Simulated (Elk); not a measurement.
Files that Elk wrote for GdZn, in atomic units. Method: DFT, PBE, all-electron APW+lo, Dirac cores, scalar-relativistic bands in Elk 11.2.3 with local patches.

```
CELL_PARAMETERS angstrom
3.58385 0.00000 0.00000
0.00000 3.58385 0.00000
0.00000 0.00000 3.58385
ATOMIC_POSITIONS crystal
Gd 0.00000 0.00000 0.00000
Zn 0.50000 0.50000 0.50000
```

The cell is the one relaxed in the Materials Project (mp-2497), not relaxed further here; entries there can be hypothetical.

Numerical set-up: a Γ-centred 8×8×8 k mesh, Fermi–Dirac smearing of 0.0816 eV, R·Kmax = 8 on the mean sphere radius, lmax = 10, spin-polarised from start moments Gd1 up, ending with a cell moment of 7.33 μB; no run of a second program bears this one out, and levels, gaps and moments can depend on Elk's basis and start.

Where the f shell is localised, expect the real compound to differ from this run without U.

EVALCORE.OUT

```
Species :    1 (Gd), atom :    1
 n =  1, l =  0, k =  1 :   -1838.897987    
 n =  2, l =  0, k =  1 :   -303.0535543    
 n =  2, l =  1, k =  1 :   -287.7148783    
 n =  2, l =  1, k =  2 :   -262.1407585    
 n =  3, l =  0, k =  1 :   -66.78835735    
 n =  3, l =  1, k =  1 :   -60.14688004    
 n =  3, l =  1, k =  2 :   -54.90025193    
 n =  3, l =  2, k =  2 :   -43.44312423    
 n =  3, l =  2, k =  3 :   -42.30013707    
 n =  4, l =  0, k =  1 :   -13.04631450    
 n =  4, l =  1, k =  1 :   -10.46122033    
 n =  4, l =  1, k =  2 :   -9.294147779    
 n =  4, l =  2, k =  2 :   -5.038164138    
 n =  4, l =  2, k =  3 :   -4.827257148    
Species :    2 (Zn), atom :    1
 n =  1, l =  0, k =  1 :   -349.6069199    
 n =  2, l =  0, k =  1 :   -42.18641898    
 n =  2, l =  1, k =  1 :   -37.10657797    
 n =  2, l =  1, k =  2 :   -36.22923999    
 n =  3, l =  0, k =  1 :   -4.375058792
```

LSJ.OUT

```
Expectation values are computed only over the muffin-tin
Species : 1 (Gd)
 atom : 1
  L :   0.4029673866E-16  0.1488386435E-17 -0.7215695801E-15
  S :    0.000000000       0.000000000       3.533584787    
  J :   0.4029673866E-16  0.1488386435E-17   3.533584787    
Species : 2 (Zn)
 atom : 1
  L :   0.1571358531E-17 -0.8533597342E-19 -0.4443009681E-15
  S :    0.000000000       0.000000000      0.2672244512E-02
  J :   0.1571358531E-17 -0.8533597342E-19  0.2672244512E-02
```

LINENGY.OUT

```
Species : 1 (Gd), atom : 1
 APW functions :
  l = 0, energy derivative = 0 :   0.1500000000    
  l = 1, energy derivative = 0 :   0.1500000000    
  l = 2, energy derivative = 0 :   0.1500000000    
  l = 3, energy derivative = 0 :   0.1500000000    
  l = 4, energy derivative = 0 :   0.1500000000    
  l = 5, energy derivative = 0 :   0.1500000000    
  l = 6, energy derivative = 0 :   0.1500000000    
  l = 7, energy derivative = 0 :   0.1500000000    
  l = 8, energy derivative = 0 :   0.1500000000    
  l = 9, energy derivative = 0 :   0.1500000000    
  l = 10, energy derivative = 0 :   0.1500000000    
 local-orbital functions :
  l.o. = 1, l = 0, energy derivative = 0 :   0.1500000000    
  l.o. = 1, l = 0, energy derivative = 1 :   0.1500000000    
  l.o. = 2, l = 1, energy derivative = 0 :   0.1500000000    
  l.o. = 2, l = 1, energy derivative = 1 :   0.1500000000    
  l.o. = 3, l = 2, energy derivative = 0 :   0.1500000000    
  l.o. = 3, l = 2, energy derivative = 1 :   0.1500000000    
  l.o. = 4, l = 3, energy derivative = 0 :   0.1500000000    
  l.o. = 4, l = 3, energy derivative = 1 :   0.1500000000    
  l.o. = 5, l = 3, energy derivative = 0 :   0.1500000000    
  l.o. = 5, l = 3, energy derivative = 0 :   0.1833327491    
  l.o. = 6, l = 0, energy derivative = 0 :   0.1500000000    
  l.o. = 6, l = 0, energy derivative = 0 :   -1.339781863    
  l.o. = 7, l = 1, energy derivative = 0 :   0.1500000000    
  l.o. = 7, l = 1, energy derivative = 0 :  -0.5127932004    
  l.o. = 8, l = 3, energy derivative = 0 :   0.1500000000    
  l.o. = 8, l = 3, energy derivative = 1 :   0.1500000000    
  l.o. = 8, l = 3, energy derivative = 2 :   0.1500000000    
Species : 2 (Zn), atom : 1
 APW functions :
  l = 0, energy derivative = 0 :   0.1500000000    
  l = 1, energy derivative = 0 :   0.1500000000    
  l = 2, energy derivative = 0 :   0.1500000000    
  l = 3, energy derivative = 0 :   0.1500000000    
  l = 4, energy derivative = 0 :   0.1500000000    
  l = 5, energy derivative = 0 :   0.1500000000    
  l = 6, energy derivative = 0 :   0.1500000000    
  l = 7, energy derivative = 0 :   0.1500000000    
  l = 8, energy derivative = 0 :   0.1500000000    
  l = 9, energy derivative = 0 :   0.1500000000    
  l = 10, energy derivative = 0 :   0.1500000000    
 local-orbital functions :
  l.o. = 1, l = 0, energy derivative = 0 :   0.1500000000    
  l.o. = 1, l = 0, energy derivative = 1 :   0.1500000000    
  l.o. = 2, l = 1, energy derivative = 0 :   0.1500000000    
  l.o. = 2, l = 1, energy derivative = 1 :   0.1500000000    
  l.o. = 3, l = 2, energy derivative = 0 :   0.1500000000    
  l.o. = 3, l = 2, energy derivative = 1 :   0.1500000000    
  l.o. = 4, l = 1, energy derivative = 0 :   0.1500000000    
  l.o. = 4, l = 1, energy derivative = 0 :   -2.690084635    
  l.o. = 5, l = 2, energy derivative = 0 :   0.1500000000    
  l.o. = 5, l = 2, energy derivative = 0 :   0.8872979001E-02
  l.o. = 6, l = 2, energy derivative = 0 :   0.1500000000    
  l.o. = 6, l = 2, energy derivative = 1 :   0.1500000000    
  l.o. = 6, l = 2, energy derivative = 2 :   0.1500000000
```

(1) The reference level, the Fermi level, lies at 0.25346 Ha. How far below it, in eV, is the 2p1/2 level of the first atom?

## Answers

(1) 7836.0 eV.

The Elk run behind this (2 atoms in its input) took 4 min of wall time on one thread (processor not recorded).
